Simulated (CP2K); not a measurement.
The system is FeSi2 (Linzhiite).

```xyz
3
Lattice="2.6840 0.0000 0.0000 0.0000 2.6840 0.0000 0.0000 0.0000 5.1280" Properties=species:S:1:pos:R:3 pbc="T T T"
Fe    0.0000    0.0000    0.0000
Si    1.3420    1.3420    3.7434
Si    1.3420    1.3420    1.3846
```

Program: CP2K 2026.2. Alike in all runs: spin collinear, ferromagnetic start; cell as given; k mesh 10 × 10 × 5.

**Question.** Order these runs on this cell by their pressure, lowest first.
A. level SCAN; potentials or basis POTENTIAL_UZH Fe GTH-SCAN-q16, Si GTH-SCAN-q4; TZVP-MOLOPT-SCAN-GTH basis; smearing fermi-dirac 0.1 eV; EPS_DEFAULT 1.0E-10; NGRIDS 5; CUTOFF of the grids 700 Ry; points a segment of the path (NPOINTS) 10; bands added on the path 6
B. level PBEsol; potentials or basis POTENTIAL_UZH Fe GTH-PBE-q16, Si GTH-PBE-q4; TZVP-MOLOPT-PBE-GTH basis; smearing fermi-dirac 0.05 eV; EPS_DEFAULT 1.0E-10; NGRIDS 4; CUTOFF of the grids 500 Ry
C. level TASK; potentials or basis POTENTIAL_UZH Fe GTH-SCAN-q16, Si GTH-SCAN-q4; TZVP-MOLOPT-SCAN-GTH basis; smearing fermi-dirac 0.05 eV; EPS_DEFAULT 1.0E-9; NGRIDS 5; CUTOFF of the grids 700 Ry; points a segment of the path (NPOINTS) 8; bands added on the path 6

**Answer.** A (-1.6 GPa), B (0.5 GPa), C (6.8 GPa).

Caveats: the basis of atomic orbitals isn't converged, which shifts pressures, moduli and gaps; the potentials were made for another functional, which shifts forces and pressure (some runs).

Wall times with 3 atoms in the input: PBEsol single point, 3.8 min; TASK band structure, 7.4 min; SCAN band structure, 12 min. They ran on one thread of Arm Neoverse V2. Launch command of the longest: `OMP_NUM_THREADS=1 cp2k.psmp -i fesi2_bands.inp -o fesi2_bands.out`. The times give a sense of scale, and aren't a controlled comparison. The hosts were shared with other jobs.
